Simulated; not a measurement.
MgS (Niningerite):

```xyz
2
Lattice="0.0000 2.6016 2.6016 2.6016 0.0000 2.6016 2.6016 2.6016 0.0000" Properties=species:S:1:pos:R:3 pbc="T T T"
S     2.6016    2.6016    2.6016
Mg    0.0000    0.0000    0.0000
```

Base run:

| Property | Result |
| --- | --- |
| Program | unnamed code |
| Functional | PBEsol |
| Potentials or basis | all-electron LAPW, scalar-relativistic |
| Cutoff | 184 eV |
| Density cutoff | 736 eV |
| Basis error allowed | 0.001 eV/atom |
| k mesh | 9 × 9 × 9 |
| Occupations | fermi-dirac, width 0.05 eV |
| Spin | no spin polarisation |

Its results: band gap on the k mesh 2.83 eV, indirect (least direct gap 3.59 eV); pressure -1.0 GPa.

**Question.** After a change of settings the same cell gave: band gap on the k mesh 2.69 eV, indirect (least direct gap 3.48 eV); pressure -3.3 GPa. Which change was it?
A. functional from PBEsol to r2SCAN
B. functional from PBEsol to LDA
C. functional from PBEsol to PBE

**Answer.** B.

LDA binds more tightly than PBEsol, so the same cell stands under less pressure.

Caveats: an odd mesh through Γ misses points on the zone boundary, where band edges often lie (some runs); the mesh misses the band edges, which the band path finds closer together (some runs).

Not every run made on this cell is shown here.

Wall times with 2 atoms in the input: LDA band structure, 4.2 s; PBEsol single point, 5 s; r2SCAN band structure, 5.3 s; PBE single point, 6.9 s. They ran on one thread of AMD EPYC 7R43 (Zen 3) or Intel Xeon Platinum 8375C (Ice Lake). This isn't a like-for-like benchmark. The hosts were shared, and the program was a development build.
